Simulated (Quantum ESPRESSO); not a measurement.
The system is TiPd.

```xyz
2
Lattice="3.1800 0.0000 0.0000 0.0000 3.1800 0.0000 0.0000 0.0000 3.1800" Properties=species:S:1:pos:R:3 pbc="T T T"
Pd    0.0000    0.0000    0.0000
Ti    1.5900    1.5900    1.5900
```

| Quantity | Value |
| --- | --- |
| Program | Quantum ESPRESSO 7.5 |
| Task | single point |
| Functional | PBE |
| Potentials or basis | SSSP 1.3 efficiency PBE |
| Cutoff | 816 eV |
| Density cutoff | 5987 eV |
| k mesh | 8 × 8 × 8 |
| Occupations | fermi-dirac, width 0.05 eV |
| Spin | no spin polarisation |

On this cell: pressure -0.6 GPa; largest force zero by symmetry; band gap on the k mesh none (metal or under the smearing width).

The same run follows on a disturbed copy (atoms moved at random, drawn with an rms of 0.05 Å):

```
CELL_PARAMETERS angstrom
3.18000 0.00000 0.00000
0.00000 3.18000 0.00000
0.00000 0.00000 3.18000
ATOMIC_POSITIONS crystal
Pd 0.98753 0.00347 0.00229
Ti 0.51128 0.49984 0.50092
```

What changes?

The energy (extrapolated to zero smearing) moves by +4.6 meV/atom; pressure -0.4 GPa; largest force 0.238 eV/Å; band gap on the k mesh none (metal or under the smearing width).

Forces on the atoms (eV/Å):
```
Pd   0.235 -0.036 -0.014
Ti  -0.235  0.036  0.014
```

Stress tensor (GPa, compression positive):
```
-0.49 -0.03 -0.01
-0.03 -0.32  0.00
-0.01  0.00 -0.31
```

Run times: of two timed runs behind this (PBE single point; inputs of 2 atoms), the shorter needed 30 s of wall time and the longer 2.8 min, on one thread of Arm Neoverse V1. Launch command: `OMP_NUM_THREADS=1 pw.x -in pw.in > pw.out`. The hosts were shared with other jobs, which can slow a run.
